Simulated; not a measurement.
# TaIn2S2: a series of runs, part 2 of 2

Earlier steps stand in the parts before.

## 5. Projected density of states, BLYP (the (0 0 1) slab of TaInS2, cut from the database cell, not relaxed)

input.yaml reads:

```yaml
crystal:
  lattice:
    - [3.3157507391, 0.0, 0.0]
    - [-1.6578753696, 2.8715243727, 0.0]
    - [0.0, 0.0, 23.83040617]
  atoms:
    - { symbol: In, position: [0.66666667, 0.33333334, 0.3147239685] }
    - { symbol: S, position: [0.66666667, 0.33333334, 0.4348229529] }
    - { symbol: Ta, position: [0.0, 0.0, 0.5] }
    - { symbol: S, position: [0.66666667, 0.33333334, 0.5651770471] }
    - { symbol: In, position: [0.66666667, 0.33333334, 0.6852760315] }
hamiltonian:
  xc: blyp
  pseudopotentials: { kind: paw }
kpoints:
  mp_grid: { grid: [9, 9, 1] }
scf:
  occupations: { method: fermi_dirac, width: 0.05 }
  n_extra_bands: 12
output:
  forces: true
  eigenvalues: true
  dos: { projected: true, de: 0.05, nscf_kmesh: { grid: [14, 14, 1] } }
  write_density: true
  write_potential: true
  elf: true
  volumetric_format: npy
efield:
  axis: 3
  dipole_correction: true
  ramp_width: 0.04
```

Potentials or basis: built-in PAW.

Run with:

```sh
dft run input.yaml --threads 4 --pin off --max-ram 11264MiB --backend cpu --events-out ev --progress --plain --runs-dir out
```

The program printed:

```text
Warning: RAYON_NUM_THREADS=4 ignored (pool sized by the plan → 4); use --threads N
scf.n_extra_bands = 12 over 26 filled bands (N_el = 51.0): the run solves 38 bands
Engine: dft, aarch64-unknown-linux-gnu
Pseudopotentials: kind: paw
Pseudopotential: In, paw, valence charge 13, recommended cutoff 420 eV (normal), In.paw
Pseudopotential: S, paw, valence charge 6, recommended cutoff 420 eV (normal), S.paw
Pseudopotential: Ta, paw, valence charge 13, recommended cutoff 420 eV (normal), Ta.paw
Functional definition: BLYP
  parameter beta = 0.0042
  parameter a = 0.04918
  parameter b = 0.132
  parameter c = 0.2533
  parameter d = 0.349
  exchange = b88_x(beta = beta)
  correlation = lyp_c(a = a, b = b, c = c, d = d)
Crystal: 5 atoms, lattice volume = 226.895 Å³
Basis set: ecut = 420 eV, 4507 PW (Γ), exchange–correlation on 48×48×320 points (8 copies of the dense FFT grid, shifted against one another)
Bands: 38, of which v1, the nominal top of the filled ones, is band 26 counted from 1 (25 counted from 0)
Symmetry: 6 space group operations
k-points: 12 of 81 (time reversal used)
Non-local potential: In, projectors of the file, l = 0: 2, l = 1: 2, l = 2: 2, l = 3: 2
Non-local potential: S, projectors of the file, l = 0: 2, l = 1: 2, l = 2: 2
Non-local potential: Ta, projectors of the file, l = 0: 3, l = 1: 2, l = 2: 2, l = 3: 1
PAW form: soft (Blöchl's): semilocal exchange-correlation on the pseudo side does not see the compensation charge
PAW frozen core: In, regenerated for the run's functional, and the local potential with it (the file was generated under x = pbe(κ = 0.804, μ = 0.2195149727645171), c = pbe(β = 0.06672455060314922))
PAW frozen core: S, regenerated for the run's functional, and the local potential with it (the file was generated under x = pbe(κ = 0.804, μ = 0.2195149727645171), c = pbe(β = 0.06672455060314922))
PAW frozen core: Ta, regenerated for the run's functional, and the local potential with it (the file was generated under x = pbe(κ = 0.804, μ = 0.2195149727645171), c = pbe(β = 0.06672455060314922))
PAW one-centre angular grid: In, 590 points (default); XC on 64 Gauss nodes
[... 20 lines left out ...]
SCF converged after 8 iterations
Free energy (F): -23000.376120 eV
Harris-Foulkes:  -23000.376120 eV  (|F-HF|=6.60e-8)
Internal energy: -23000.362436 eV  (E = F + TS)
E sigma→0 (E₀):  -23000.369278 eV
Entropy (-TS):   -0.013684 eV (-2.737 meV/atom)
Fermi energy:    3.644719 eV
Dipole field:    D = -0.000000 V/Å  (p = -0.000000 e·Å, saw-weighted, corrected)
Work function:   Φ+ = 3.1496 eV   Φ− = 3.1496 eV
Levels:          The Fermi level and band energies are counted from a zero that moves with the ramp; work functions are not
--- Per-component energies (eV) ---
  E_band       = -573.424026
  E_kinetic    = 1068.235686
  E_local      = -30576.237797  (includes V_loc(G=0)·N_el)
  E_nonlocal   = 800.707364
  E_hartree    = 14708.044503
  E_xc         = -837.130278
  E_vxc        = -569.234135  (∫ρ·V_xc dr)
  E_paw        = -17974.231325  (= ΣΔE_a)
  E_vpaw       = -712.992457  (= ΣTr[D̂ρ^β])
  E_aug_tail   = 0.000227  (compensation charges beyond the density's cutoff)
  E_efield     = 0.000000  (sawtooth field / dipole correction)
  E_vefield    = 0.000000  (∫n·V_field dr)
  E_ewald      = 9810.357199
  E_core_change = -0.108014  (= ΣΔE_core)
  E_smearing   = -0.013684  (= −TS)
  E_closure    = 0.000000  (closes the sum)
  Σ components = -23000.376120   (vs F -23000.376120, Δ=0.00e0)
--- Forces (eV/Å), atoms counted from 1 ---
  atom   1  In     0.00000000    -0.00000000    -0.00415566
  atom   2  S      0.00000000    -0.00000000    -0.68892127
  atom   3  Ta     0.00000000    -0.00000000     0.00000002
  atom   4  S      0.00000000    -0.00000000     0.68892133
  atom   5  In     0.00000000    -0.00000000     0.00415556
  max |Σ_I F_I| component: 2.11e-8 eV/Å
--- Band table (eV; the first three rows and the last of 12) ---
  k-point 0: bands = ["-64.5157", "-31.0705", "-30.9502", "-30.9502", "-11.3594", "-11.1618", "-11.0258", "-11.0258", "-11.0258", "-11.0258", "-10.9898", "-10.8632", "-10.8632", "-10.8632", "-10.8632", "-9.8022", "-4.3322", "-3.8608", "-2.2933", "0.5175", "0.6514", "0.6514", "1.6704", "1.6704", "2.8065", "4.4828", "5.0602", "6.3312", "6.3312", "6.3694", "6.3694", "6.7005", "7.1751", "7.9516", "8.4936", "9.6290", "10.9264", "11.2323"]
  k-point 1: bands = ["-64.5139", "-31.0632", "-30.9884", "-30.9589", "-11.2650", "-11.1400", "-11.0350", "-11.0319", "-10.9914", "-10.9914", "-10.9033", "-10.8843", "-10.8731", "-10.8677", "-10.8677", "-9.7425", "-4.1111", "-3.6534", "-2.0840", "0.1470", "0.3712", "0.7871", "1.4087", "1.4896", "2.9773", "4.5893", "4.7204", "6.2496", "6.3176", "6.3896", "6.7082", "6.9993", "7.4228", "8.3706", "9.1310", "9.8530", "11.2197", "11.2813"]
  k-point 2: bands = ["-64.5095", "-31.0840", "-31.0444", "-30.9809", "-11.1449", "-11.1211", "-11.0328", "-11.0136", "-10.9369", "-10.9363", "-10.9031", "-10.9031", "-10.8791", "-10.8791", "-10.5275", "-9.5845", "-3.4757", "-3.0328", "-1.5491", "-0.8360", "-0.1198", "0.8709", "1.1127", "1.1715", "3.1047", "4.3776", "4.9338", "6.1937", "6.6176", "6.8088", "7.3791", "7.6495", "8.0776", "8.2070", "8.3187", "9.0751", "10.4883", "10.5686"]
  k-point 11: bands = ["-64.4990", "-31.1918", "-31.1517", "-30.9992", "-10.9816", "-10.9815", "-10.9815", "-10.9815", "-10.9395", "-10.9390", "-10.9057", "-10.9057", "-10.9056", "-10.9055", "-9.2738", "-9.1257", "-1.9765", "-1.7428", "-1.3178", "-0.9073", "-0.2384", "0.0352", "1.8976", "2.3288", "3.5297", "3.6449", "3.7188", "3.8197", "4.1498", "5.7102", "6.9520", "7.1944", "7.8934", "9.1933", "9.4208", "9.6631", "9.7013", "10.4335"]
```

Wall time 7.3 s (4 threads of Arm Neoverse V2, shared host); peak memory 0.62 GiB.

Results:

```yaml
Free_energy: -23000.3761 eV
Largest_force: 0.689 eV/Å
Band_gap_on_the_k_mesh: none (metal or under the smearing width)
Density_of_states_at_the_Fermi_level: 1.13 states/eV per cell
Work_function_of_the_upper_face: 3.15 eV
Work_function_of_the_lower_face: 3.15 eV
Dipole_across_the_slab: 0.000 e·Å
```

Forces in eV/Å, atoms in the order of the input:
```
In   0.000  0.000 -0.004
S    0.000  0.000 -0.689
Ta   0.000  0.000  0.000
S    0.000  0.000  0.689
In   0.000  0.000  0.004
```

States per cell in windows of 1 eV (zero at the Fermi level; states under -8 eV left out):
```csv
from (eV),total,S 3p,In 5p,Ta 5d,In 5s,Ta 6s,S 3s
-8.0,0.54,0.10,0.08,0.02,0.32,0.01,0.01
-7.0,1.49,0.54,0.26,0.15,0.45,0.05,0.02
-6.0,3.79,2.02,0.34,0.59,0.55,0.14,0.08
-5.0,2.27,1.16,0.21,0.34,0.43,0.04,0.06
-4.0,3.40,1.99,0.30,0.64,0.37,0.02,0.04
-3.0,4.01,2.53,0.42,0.57,0.38,0.01,0.03
-2.0,0.86,0.19,0.34,0.09,0.21,0.00,0.01
-1.0,2.57,0.24,0.82,1.21,0.18,0.03,0.01
0.0,1.46,0.12,0.76,0.27,0.23,0.01,0.03
1.0,2.03,0.14,1.29,0.25,0.16,0.01,0.10
2.0,3.67,0.51,1.24,1.39,0.18,0.03,0.08
3.0,5.65,0.76,1.45,2.15,0.18,0.06,0.12
4.0,4.01,0.56,0.98,0.87,0.11,0.11,0.06
5.0,4.14,0.34,1.03,0.41,0.10,0.27,0.08
6.0,3.64,0.13,0.77,0.09,0.04,0.18,0.04
7.0,0.47,0.01,0.13,0.00,0.03,0.02,0.00
```

Caveat: the PAW data sets come from PBE, with cores solved anew for the run's functional, which leaves a small shift of forces and pressure; the density of states is complete only up to the lowest level of the last band computed. Spin-orbit coupling is left out, which matters for the levels of Ta.

## 6. Projected density of states, r2SCAN (the (0 0 1) slab of TaInS2, cut from the database cell, not relaxed)

Edit input.yaml of step 5 so:

```diff
@@ -12,3 +12,3 @@
 hamiltonian:
-  xc: blyp
+  xc: r2scan
   pseudopotentials: { kind: paw }
```

Potentials or basis: built-in PAW.

Run with:

```sh
dft run input.yaml --threads 4 --pin off --max-ram 11264MiB --backend cpu --events-out ev --progress --plain --runs-dir out
```

Run time: 16 s. Hardware: 4 threads of Arm Neoverse V2, shared host; peak memory 0.98 GiB.

Results (log left out):

```
Free energy                          : -22983.3108 eV
Largest force                        : 0.376 eV/Å
Band gap on the k mesh               : none (metal or under the smearing width)
Density of states at the Fermi level : 1.01 states/eV per cell
Work function of the upper face      : 3.53 eV
Work function of the lower face      : 3.53 eV
Dipole across the slab               : 0.000 e·Å
```

Forces in eV/Å, atoms in the order of the input:
```
In   0.000  0.000  0.336
S    0.000  0.000 -0.376
Ta   0.000  0.000  0.000
S    0.000  0.000  0.376
In   0.000  0.000 -0.336
```

Levels at points of the mesh, in eV from the Fermi level:
```csv
k point,band 23,band 24,band 25,band 26,band 27,band 28
"(0.00, 0.00, 0.00)",-2.10,-2.10,-0.81,1.04,1.63,2.88
```

States per cell in windows of 0.5 eV (zero at the Fermi level; states under -8 eV left out):
```
from (eV)  total  S 3p  In 5p  Ta 5d  In 5s  Ta 6s  S 3s
     -8.0   0.27  0.06   0.04   0.01   0.15   0.00  0.00
     -7.5   0.43  0.09   0.09   0.02   0.22   0.01  0.01
     -7.0   0.78  0.31   0.13   0.08   0.20   0.03  0.01
     -6.5   1.08  0.52   0.13   0.16   0.17   0.05  0.02
     -6.0   1.83  1.01   0.16   0.29   0.23   0.07  0.04
     -5.5   1.52  0.84   0.13   0.24   0.20   0.04  0.04
     -5.0   1.12  0.56   0.12   0.17   0.17   0.03  0.04
     -4.5   1.44  0.77   0.15   0.21   0.25   0.01  0.02
     -4.0   1.93  1.20   0.16   0.33   0.17   0.01  0.02
     -3.5   1.35  0.75   0.14   0.28   0.14   0.00  0.01
     -3.0   1.84  1.13   0.19   0.31   0.15   0.00  0.01
     -2.5   1.95  1.21   0.31   0.18   0.19   0.00  0.02
     -2.0   0.35  0.05   0.13   0.02   0.14   0.00  0.01
     -1.5   0.44  0.04   0.22   0.06   0.11   0.00  0.00
     -1.0   1.43  0.15   0.33   0.78   0.10   0.02  0.01
     -0.5   1.04  0.09   0.37   0.42   0.11   0.01  0.00
      0.0   0.52  0.04   0.21   0.14   0.12   0.00  0.00
      0.5   0.59  0.03   0.33   0.07   0.12   0.00  0.01
      1.0   1.37  0.12   0.82   0.19   0.12   0.01  0.06
      1.5   0.87  0.05   0.56   0.09   0.07   0.00  0.05
      2.0   0.80  0.04   0.41   0.21   0.07   0.01  0.02
      2.5   1.86  0.29   0.57   0.76   0.08   0.02  0.04
      3.0   2.59  0.39   0.67   1.08   0.13   0.02  0.06
      3.5   2.63  0.35   0.65   1.13   0.04   0.04  0.07
      4.0   2.30  0.33   0.60   0.63   0.08   0.01  0.04
      4.5   2.22  0.33   0.58   0.54   0.07   0.06  0.03
      5.0   1.65  0.13   0.32   0.19   0.06   0.08  0.03
      5.5   1.79  0.15   0.39   0.19   0.04   0.12  0.03
      6.0   1.98  0.11   0.55   0.12   0.06   0.10  0.03
      6.5   2.20  0.07   0.42   0.06   0.02   0.07  0.01
      7.0   1.37  0.05   0.24   0.03   0.02   0.09  0.02
      7.5   0.23  0.00   0.09   0.00   0.02   0.01  0.00
```

Caveat: the PAW data sets come from PBE, with cores solved anew for the run's functional, which leaves a small shift of forces and pressure; the density of states is complete only up to the lowest level of the last band computed.

## 7. Overview

| level | cutoff (eV) | gap on the mesh (eV) | largest force (eV/Å) | work function (eV) |
| --- | --- | --- | --- | --- |
| PBEsol | 420 | none | 0.37 | 3.57 |
| RPBE | 420 | none | 0.54 | 3.32 |
| revPBE | 420 | none | 0.51 | 3.33 |
| BLYP | 420 | none | 0.69 | 3.15 |
| r2SCAN | 500 | none | 0.38 | 3.53 |

Alike in all rows: task projected density of states; potentials or basis built-in PAW; no spin polarisation; cell the (0 0 1) slab of TaInS2, cut from the database cell, not relaxed; k mesh 9 × 9 × 1; smearing fermi-dirac 0.05 eV.

Caveats: the PAW data sets come from PBE, with cores solved anew for the run's functional, which leaves a small shift of forces and pressure; the density of states is complete only up to the lowest level of the last band computed.

Absolute energies hang on the potentials; compare differences alone.
